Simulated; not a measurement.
# LaS2 (P4/nmm): relaxation of cell and atoms with PBEsol

Aim: the relaxation of cell and atoms of LaS2 with PBEsol.

All numbers are computed with an electronic-structure code; they aren't measurements. Logs are shortened: lines on timing, memory, paths and dates and some standing lists are left out, and cuts for length are marked.

### 1 The structure

It takes space group P4/nmm (No. 129, tetragonal). Conventional cell: a = 4.046 Å, b = 4.046 Å, c = 8.318 Å, α = 90.00°, β = 90.00°, γ = 90.00°. La (site symmetry 4mm) is surrounded by 9 S at 2.95 to 3.06 Å. S (site symmetry -4m2) has 4 S at 2.86 Å and 4 La at 3.06 Å as nearest neighbours. Around S (site symmetry 4mm) lie 5 La at 2.95 to 3.00 Å.

The cell comes from a database or a generator and needn't be the stable form of this composition.

### 2 Relaxation of cell and atoms, PBEsol

input.yaml

```yaml
crystal:
  lattice:
    - [4.046343, 0.0, 0.0]
    - [0.0, 4.046343, 0.0]
    - [0.0, 0.0, 8.317678]
  atoms:
    - { symbol: La, position: [0.5, 0.0, 0.275767] }
    - { symbol: La, position: [0.0, 0.5, 0.724233] }
    - { symbol: S, position: [0.5, 0.5, 0.0] }
    - { symbol: S, position: [0.0, 0.0, 0.0] }
    - { symbol: S, position: [0.5, 0.0, 0.636028] }
    - { symbol: S, position: [0.0, 0.5, 0.363972] }
hamiltonian:
  xc: pbesol
  pseudopotentials: { kind: paw }
kpoints:
  mp_grid: { grid: [7, 7, 4] }
scf:
  occupations: { method: fermi_dirac, width: 0.05 }
output:
  forces: true
  stress: true
  eigenvalues: true
relax:
  f_tol: 0.01
  max_steps: 40
  cell: { stress_tol: 0.05 }
```

Potentials or basis: built-in PAW.

Launch:

```bash
$ dft run input.yaml --threads 2 --pin off --max-ram 5632MiB --backend cpu --events-out ev --progress --plain --runs-dir out
```

Standard output:

```text
Warning: RAYON_NUM_THREADS=2 ignored (pool sized by the plan → 2); use --threads N
Engine: dft, x86_64-unknown-linux-gnu
Pseudopotentials: kind: paw
Pseudopotential: La, paw, valence charge 11, recommended cutoff 420 eV (normal), La.paw
Pseudopotential: S, paw, valence charge 6, recommended cutoff 420 eV (normal), S.paw
Functional definition: PBEsol
  exchange = pbesol_x
  correlation = pbesol_c
Crystal: 6 atoms, lattice volume = 136.184 Å³
Basis set: ecut = 420 eV, 2699 PW (Γ), exchange–correlation on 60×60×120 points (8 copies of the dense FFT grid, shifted against one another)
Bands: 29, of which v1, the nominal top of the filled ones, is band 23 counted from 1 (22 counted from 0)
Symmetry: 16 space group operations
Space group: P4/nmm (ITA 129), of the structure as read, at distance tolerance 5.1e-5 Å
k-points: 30 of 196
Non-local potential: La, projectors of the file, l = 0: 3, l = 1: 2, l = 2: 2, l = 3: 3
Non-local potential: S, projectors of the file, l = 0: 2, l = 1: 2, l = 2: 2
PAW form: soft (Blöchl's): semilocal exchange-correlation on the pseudo side does not see the compensation charge
PAW frozen core: La, regenerated for the run's functional, and the local potential with it (the file was generated under x = pbe(κ = 0.804, μ = 0.2195149727645171), c = pbe(β = 0.06672455060314922))
PAW frozen core: S, regenerated for the run's functional, and the local potential with it (the file was generated under x = pbe(κ = 0.804, μ = 0.2195149727645171), c = pbe(β = 0.06672455060314922))
PAW one-centre angular grid: La, 590 points (default); XC on 64 Gauss nodes
PAW one-centre angular grid: S, 110 points (default); XC on 64 Gauss nodes
Initial density: superposition of atomic densities (neutral atoms: chi_scale 0, normalization atom), corrected by the library's trained network
Initial wavefunctions: pseudopotential atomic-orbital guess
Functional: x = pbesol(κ = 0.804, μ = 0.12345679012345678), c = pbesol(β = 0.046)
SCF iter   1: F=—  HF=-15873.233411 eV  |F-HF|=—  |Δ(HF+E_count)|=         —  Δρ=5.48e-3  dr2=4.73e-2  ethr=1.77e-3  ⟨swp⟩=7.1  Hψ=4044  notcnv=0  defer=1
preconditioner: auto → Resta (q_TF=auto, 2.277 Å⁻¹)  ε∞=5.1  [insulator: Δε(μ)=0.295 eV  Ē_g=10.222 eV  σ=0.050 eV  W_gap=0.76  n_scr=30 (ndim 8)  ℏωp=20.6 eV  f_vac=0.000  D(μ)=0.78/eV (n_scr^D=2)  ε∞_Penn≈5.1]
SCF iter   2: F=—  HF=-15873.219486 eV  |F-HF|=—  |Δ(HF+E_count)|=   1.39e-2  Δρ=2.40e-3  dr2=6.12e-3  ethr=1.03e-4  ⟨swp⟩=3.7  Hψ=1867  notcnv=0  defer=13
SCF iter   3: F=—  HF=-15873.220195 eV  |F-HF|=—  |Δ(HF+E_count)|=   7.09e-4  Δρ=7.15e-4  dr2=4.88e-4  ethr=1.33e-5  ⟨swp⟩=2.2  Hψ=1627  notcnv=0  defer=13
SCF iter   4: F=—  HF=-15873.220395 eV  |F-HF|=—  |Δ(HF+E_count)|=   2.00e-4  Δρ=1.14e-4  dr2=1.80e-5  ethr=1.06e-6  ⟨swp⟩=2.7  Hψ=1526  notcnv=0  defer=13
SCF iter   5: F=—  HF=-15873.220480 eV  |F-HF|=—  |Δ(HF+E_count)|=   8.53e-5  Δρ=2.80e-5  dr2=1.52e-6  ethr=3.92e-8  ⟨swp⟩=2.3  Hψ=1248  notcnv=0  defer=9
SCF iter   6: F=—  HF=-15873.220481 eV  |F-HF|=—  |Δ(HF+E_count)|=   3.30e-7  Δρ=7.99e-6  dr2=1.33e-7  ethr=3.31e-9  ⟨swp⟩=2.0  Hψ=1355  notcnv=0  defer=9
SCF iter   7: F=-15873.220481 eV  HF=-15873.220481 eV  |F-HF|=9.60e-10  |Δ(HF+E_count)|=   4.89e-8  Δρ=1.51e-6  dr2=3.04e-9  ethr=2.17e-10  ⟨swp⟩=10.3  Hψ=3768  notcnv=0
SCF 1 converged in 7 iterations: F = -15873.220481 eV  dr2 = 3.04e-9
relax step   1: F+E_penalty+E_count = -15873.22048067 eV  Δ(F+E_penalty+E_count) = +0.000e0 eV  max|allowed force component| = 4.736e-2 eV/Å  Δτ_max = 0.0000 Å  P = -3.534 GPa  Ω = 136.184 Å³  (7 SCF iters, dr2 threshold 1.00e-7 eV, accepted)
Crystal: 6 atoms, lattice volume = 124.358 Å³
Basis set: ecut = 420 eV, 2435 PW (Γ), exchange–correlation on 60×60×120 points (8 copies of the dense FFT grid, shifted against one another)
Initial density: handed on by an earlier stage of this run
Initial wavefunctions: those handed on with the density
iter 1 solved again at ethr=2.81e-4 eV; its pass at ethr=3.10e-3 eV (dr2=1.29e-1 eV) is discarded
SCF iter   1: F=—  HF=-15873.239564 eV  |F-HF|=—  |Δ(HF+E_count)|=         —  Δρ=5.31e-3  dr2=1.34e-1  ethr=2.81e-4  ⟨swp⟩=1.5  Hψ=6129  notcnv=0
preconditioner: auto → Resta (q_TF=auto, 2.312 Å⁻¹)  ε∞=5.2  [insulator: Δε(μ)=0.198 eV  Ē_g=10.481 eV  σ=0.050 eV  W_gap=0.68  n_scr=28 (ndim 8)  ℏωp=21.6 eV  f_vac=0.000  D(μ)=0.44/eV (n_scr^D=2)  ε∞_Penn≈5.2]
SCF iter   2: F=—  HF=-15873.207881 eV  |F-HF|=—  |Δ(HF+E_count)|=   3.17e-2  Δρ=2.54e-3  dr2=1.94e-2  ethr=2.81e-4  ⟨swp⟩=4.3  Hψ=1629  notcnv=0
SCF iter   3: F=—  HF=-15873.202022 eV  |F-HF|=—  |Δ(HF+E_count)|=   5.86e-3  Δρ=9.87e-4  dr2=2.26e-3  ethr=4.23e-5  ⟨swp⟩=2.6  Hψ=1351  notcnv=0
SCF iter   4: F=—  HF=-15873.201374 eV  |F-HF|=—  |Δ(HF+E_count)|=   6.48e-4  Δρ=1.88e-4  dr2=4.28e-5  ethr=4.91e-6  ⟨swp⟩=2.3  Hψ=1544  notcnv=0  defer=2
SCF iter   5: F=—  HF=-15873.201425 eV  |F-HF|=—  |Δ(HF+E_count)|=   5.05e-5  Δρ=4.56e-5  dr2=4.00e-6  ethr=9.31e-8  ⟨swp⟩=2.1  Hψ=1485  notcnv=0  defer=3
SCF iter   6: F=-15873.201425 eV  HF=-15873.201425 eV  |F-HF|=8.85e-8  |Δ(HF+E_count)|=   5.17e-7  Δρ=1.31e-5  dr2=2.82e-7  ethr=1.30e-9  ⟨swp⟩=11.4  Hψ=4759  notcnv=0
SCF 2 converged in 6 iterations: F = -15873.201425 eV  dr2 = 2.82e-7
relax step   2: F+E_penalty+E_count = -15873.20142502 eV  Δ(F+E_penalty+E_count) = +1.906e-2 eV  max|allowed force component| = 2.561e-1 eV/Å  Δτ_max = 0.0211 Å  P = +4.552 GPa  Ω = 124.358 Å³  energy of the carried Pulay correction = +2.577e-4 eV  (6 SCF iters, dr2 threshold 6.00e-7 eV, rejected (line search))
Crystal: 6 atoms, lattice volume = 130.703 Å³
Basis set: ecut = 420 eV, 2563 PW (Γ), exchange–correlation on 60×60×120 points (8 copies of the dense FFT grid, shifted against one another)
[... 17 lines left out ...]
SCF iter   2: F=—  HF=-15873.288041 eV  |F-HF|=—  |Δ(HF+E_count)|=   4.84e-5  Δρ=1.60e-4  dr2=7.88e-5  ethr=5.28e-7  ⟨swp⟩=2.2  Hψ=1062  notcnv=0
preconditioner: auto → Resta (q_TF=auto, 2.294 Å⁻¹)  ε∞=5.1  [insulator: Δε(μ)=0.253 eV  Ē_g=10.413 eV  σ=0.050 eV  W_gap=0.50  n_scr=28 (ndim 8)  ℏωp=21.1 eV  f_vac=0.000  D(μ)=0.73/eV (n_scr^D=2)  ε∞_Penn≈5.1]
SCF iter   3: F=—  HF=-15873.288070 eV  |F-HF|=—  |Δ(HF+E_count)|=   2.90e-5  Δρ=3.23e-5  dr2=3.09e-6  ethr=1.71e-7  ⟨swp⟩=2.8  Hψ=1479  notcnv=0
SCF iter   4: F=—  HF=-15873.288069 eV  |F-HF|=—  |Δ(HF+E_count)|=   6.43e-7  Δρ=1.16e-5  dr2=2.42e-7  ethr=6.72e-9  ⟨swp⟩=2.1  Hψ=1217  notcnv=0
SCF iter   5: F=-15873.288069 eV  HF=-15873.288069 eV  |F-HF|=3.70e-9  |Δ(HF+E_count)|=  9.09e-10  Δρ=2.38e-6  dr2=6.98e-9  ethr=4.55e-10  ⟨swp⟩=8.1  Hψ=4263  notcnv=0
SCF 4 converged in 5 iterations: F = -15873.288069 eV  dr2 = 6.98e-9
relax step   4: F+E_penalty+E_count = -15873.28806933 eV  Δ(F+E_penalty+E_count) = -4.312e-4 eV  max|allowed force component| = 9.487e-3 eV/Å  Δτ_max = 0.0039 Å  P = +0.020 GPa  Ω = 130.284 Å³  energy of the carried Pulay correction = +1.257e-4 eV  (5 SCF iters, dr2 threshold 2.09e-7 eV, accepted)
Basis set: ecut = 420 eV, 2563 PW (Γ), exchange–correlation on 54×54×120 points (8 copies of the dense FFT grid, shifted against one another)
Initial wavefunctions: pseudopotential atomic-orbital guess (no wavefunctions were taken with the density)
iter 1 solved again at ethr=1.64e-7 eV; its pass at ethr=3.10e-3 eV (dr2=7.54e-5 eV) is discarded
SCF iter   1: F=—  HF=-15873.287920 eV  |F-HF|=—  |Δ(HF+E_count)|=         —  Δρ=1.09e-5  dr2=2.32e-8  ethr=1.64e-7  ⟨swp⟩=3.2  Hψ=6693  notcnv=0
eigensolver tolerance schedule: the retry pair's looser diagonalisation over-reported the residual by 3244.94 of it (diagonalisation noise at 0.21 of the residual, at the tolerance the schedule requests for it); recorded, not acted on — ethr = c·dr2/N_el stays at c = 1.0e-1
preconditioner: auto → Resta (q_TF=auto, 2.294 Å⁻¹)  ε∞=5.1  [insulator: Δε(μ)=0.254 eV  Ē_g=10.414 eV  σ=0.050 eV  W_gap=0.51  n_scr=28 (ndim 8)  ℏωp=21.1 eV  f_vac=0.000  D(μ)=0.74/eV (n_scr^D=2)  ε∞_Penn≈5.1]
SCF iter   2: F=—  HF=-15873.287949 eV  |F-HF|=—  |Δ(HF+E_count)|=   2.90e-5  Δρ=5.71e-6  dr2=7.40e-9  ethr=5.05e-11  ⟨swp⟩=2.4  Hψ=1609  notcnv=0
SCF iter   3: F=—  HF=-15873.287949 eV  |F-HF|=—  |Δ(HF+E_count)|=   2.26e-8  Δρ=7.73e-7  dr2=1.05e-9  ethr=1.61e-11  ⟨swp⟩=3.0  Hψ=1603  notcnv=0
SCF iter   4: F=—  HF=-15873.287949 eV  |F-HF|=—  |Δ(HF+E_count)|=  8.91e-11  Δρ=2.82e-7  dr2=1.16e-10  ethr=2.27e-12  ⟨swp⟩=2.0  Hψ=1253  notcnv=0
SCF iter   5: F=-15873.287949 eV  HF=-15873.287949 eV  |F-HF|=7.28e-12  |Δ(HF+E_count)|=  4.73e-11  Δρ=9.24e-8  dr2=9.95e-12  ethr=1.00e-12  ⟨swp⟩=8.7  Hψ=3794  notcnv=0
SCF 5 converged in 5 iterations: F = -15873.287949 eV  dr2 = 9.95e-12
relax step   5: F+E_penalty+E_count = -15873.28794942 eV  Δ(F+E_penalty+E_count) = +1.199e-4 eV  max|allowed force component| = 9.463e-3 eV/Å  Δτ_max = 0.0000 Å  P = +0.021 GPa  Ω = 130.284 Å³  stress off target by 3.46e-2 GPa  SCF on the basis re-selected at this cell (its energy is not comparable with the rows above)  (5 SCF iters)
basis re-selected at this cell: Δ(F+E_penalty+E_count) = +1.199e-4 eV, ΔP = +0.000 GPa vs the last step (what re-selecting the basis moved, of the pressure what is left beyond the Pulay correction that the steps carried, after the strain that the cell walked since its last selection, with what the two solves' SCF thresholds leave and, on support functions, any second-order correction that the steps lacked; it is no measure of the basis error at this ecutwfc). The dense FFT grid was sized anew with the basis: this SCF ran on 27×27×60 points, the steps before it on 30×30×60, so part of this shift can come from that change (see relax.cell in the input reference). This SCF's stress stands 3.46e-2 GPa from its target on what of the cell is left free (relax.cell.stress_tol is 5.00e-2 GPa) and its largest allowed force component is 9.46e-3 eV/Å (relax.f_tol is 1.00e-2 eV/Å): within both
SCF converged after 5 iterations
Free energy (F): -15873.287949 eV
Harris-Foulkes:  -15873.287949 eV  (|F-HF|=7.28e-12)
Internal energy: -15873.281160 eV  (E = F + TS)
E sigma→0 (E₀):  -15873.284555 eV
Entropy (-TS):   -0.006789 eV (-1.132 meV/atom)
Fermi energy:    10.145845 eV
--- Per-component energies (eV) ---
  E_band       = -12.101245
  E_kinetic    = 811.755619
  E_local      = -881.076253  (includes V_loc(G=0)·N_el)
  E_nonlocal   = 311.164468
  E_hartree    = 272.625170
  E_xc         = -663.544985
  E_vxc        = -647.125141  (∫ρ·V_xc dr)
  E_paw        = -12995.687663  (= ΣΔE_a)
  E_vpaw       = -152.070283  (= ΣTr[D̂ρ^β])
  E_aug_tail   = 0.000006  (compensation charges beyond the density's cutoff)
  E_ewald      = -2729.104339
  E_core_change = 0.586816  (= ΣΔE_core)
  E_smearing   = -0.006789  (= −TS)
  E_closure    = 0.000000  (closes the sum)
  Σ components = -15873.287949   (vs F -15873.287949, Δ=0.00e0)
--- Forces (eV/Å), atoms counted from 1 ---
  atom   1  La    -0.00000000     0.00000000     0.00946297
  atom   2  La     0.00000000     0.00000000    -0.00946297
  atom   3  S     -0.00000000     0.00000000    -0.00000000
  atom   4  S      0.00000000     0.00000000     0.00000000
  atom   5  S      0.00000000     0.00000000     0.00718321
  atom   6  S     -0.00000000     0.00000000    -0.00718321
  max |Σ_I F_I| component: 1.73e-18 eV/Å
--- Stress (GPa, compression-positive) ---
        0.013734      -0.000000       0.000000
       -0.000000       0.013734       0.000000
        0.000000       0.000000       0.034623
  P = ⅓ Tr σ = 0.0207 GPa (0.207 kbar)
--- Band table (eV; the first three rows and the last of 30) ---
  k-point 0: bands = ["-21.8945", "-21.8757", "-6.5195", "-5.6732", "-5.5363", "-5.5363", "-5.4784", "-5.4784", "-3.6924", "-1.7748", "-1.5459", "-0.5769", "5.6913", "5.6913", "5.7627", "6.6120", "7.5516", "7.8720", "7.8720", "8.7422", "8.7422", "9.6025", "10.1487", "10.9252", "10.9252", "11.9366", "12.2716", "12.6272", "12.6821"]
  k-point 1: bands = ["-21.8927", "-21.8775", "-6.4391", "-5.8340", "-5.5299", "-5.5299", "-5.4850", "-5.4850", "-3.4925", "-1.8342", "-1.6443", "-0.5768", "5.7042", "5.7042", "5.8475", "6.8161", "7.5232", "7.8254", "7.8254", "8.7780", "8.7780", "9.0876", "10.3692", "10.9325", "10.9325", "11.6367", "12.4244", "12.6332", "12.6332"]
  k-point 2: bands = ["-21.8904", "-21.8798", "-6.2922", "-6.0508", "-5.5207", "-5.5207", "-5.4944", "-5.4944", "-3.2692", "-1.9814", "-1.6874", "-0.5767", "5.7175", "5.7175", "5.8936", "7.2330", "7.4962", "7.7813", "7.7813", "8.4298", "8.8118", "8.8118", "10.7720", "10.9376", "10.9376", "11.1691", "12.5385", "12.5879", "12.5879"]
  k-point 29: bands = ["-21.8101", "-21.8095", "-6.1269", "-6.0660", "-6.0515", "-6.0072", "-5.6971", "-5.6862", "-2.2401", "-2.0570", "-1.7461", "-1.7076", "4.2434", "4.4924", "6.4656", "6.4735", "7.2850", "7.4587", "8.0437", "8.1333", "8.3681", "8.5372", "11.3998", "11.7822", "12.4526", "12.5476", "12.6486", "12.7048", "12.7680"]
--- Relaxed structure (4 steps of the walk, 3 accepted, 1 SCFs on fresh bases) ---
  F+E_penalty+E_count = -15873.28794942 eV   max|allowed force component| = 9.463e-3 eV/Å   (the final SCF, on the basis selected at the relaxed cell)
  cell:  # Å, volume = 130.2840 Å³
    - [3.9854549725837423, -9.088215145481565e-34, 0.0]
    - [-9.088215145481565e-34, 3.9854549725837423, 0.0]
    - [0.0, 0.0, 8.202292183011057]
  atoms:
    - { symbol: La, position: [0.49999999999999994, -2.1382117680737565e-50, 0.27529885745047206] }
    - { symbol: La, position: [-1.66093013743553e-35, 0.49999999999999994, 0.7247011425495279] }
    - { symbol: S, position: [0.49999999999999994, 0.49999999999999994, -1.7379885307502895e-20] }
    - { symbol: S, position: [7.412210613331689e-35, -1.1899200984612745e-35, -1.7379885307501692e-20] }
    - { symbol: S, position: [0.49999999999999994, 2.974800246153183e-36, 0.6355742145283373] }
    - { symbol: S, position: [-2.702110223589146e-35, 0.49999999999999994, 0.3644257854716628] }
```

It took 20 s on 2 threads of Intel Xeon Platinum 8375C at 2.90GHz (Ice Lake), shared host; peak memory 0.54 GiB.

Results:

| Quantity | Value |
| --- | --- |
| Free energy | -15873.2879 eV |
| Relaxed volume | 21.71 Å³/atom |
| Relaxed cell | a = 3.985 Å, b = 3.985 Å, c = 8.202 Å, α = 90.00°, β = 90.00°, γ = 90.00° |
| Space group after relaxing (to 0.05 Å) | P4/nmm (No. 129) |
| Energy gained by relaxing | 11.2 meV/atom |
| Ionic steps | 4 |
| Pressure after relaxing | 0.0 GPa |
| Largest force after relaxing | 0.009 eV/Å |
| Band gap on the k mesh | none (metal or under the smearing width) |

Forces in eV/Å, atoms in the order of the input:
```
La   0.000  0.000  0.009
La   0.000  0.000 -0.009
S    0.000  0.000  0.000
S    0.000  0.000  0.000
S    0.000  0.000  0.007
S    0.000  0.000 -0.007
```

The path:
```csv
step,energy change (eV),largest force (eV/Å),volume (Å³)
1,0.0000,0.0474,136.18
2,-0.0672,0.0340,130.70
3,-0.0676,0.0095,130.28
4,-0.0675,0.0095,130.28
```

Final structure:
```
CELL_PARAMETERS angstrom
3.98545 0.00000 0.00000
0.00000 3.98545 0.00000
0.00000 0.00000 8.20229
ATOMIC_POSITIONS crystal
La 0.50000 0.00000 0.27530
La 0.00000 0.50000 0.72470
S 0.50000 0.50000 0.00000
S 0.00000 0.00000 0.00000
S 0.50000 0.00000 0.63557
S 0.00000 0.50000 0.36443
```

Levels at points of the mesh, in eV from the Fermi level:
```csv
k point,band 21,band 22,band 23,band 24,band 25,band 26
"(0.00, 0.00, 0.00)",-1.40,-0.54,0.00,0.78,0.78,1.79
"(0.00, 0.00, -0.50)",-1.33,-1.33,0.63,0.79,0.79,1.02
```

Caveat: the plane-wave basis is chosen anew once the cell has moved, so the energies of steps on either side of that aren't comparable; the PAW data sets come from PBE, with cores solved anew for the run's functional, which leaves a small shift of forces and pressure.

### 3 The reference run

An earlier run on the cell as given: functional PBEsol; potentials or basis built-in PAW; cutoff 420 eV (not typed: the program's choice for these potentials); k mesh 7 × 7 × 4; occupations fermi-dirac, width 0.05 eV; no spin polarisation.

* Pressure: -3.5 GPa
* Largest force: 0.047 eV/Å
* Band gap on the k mesh: none (metal or under the smearing width)
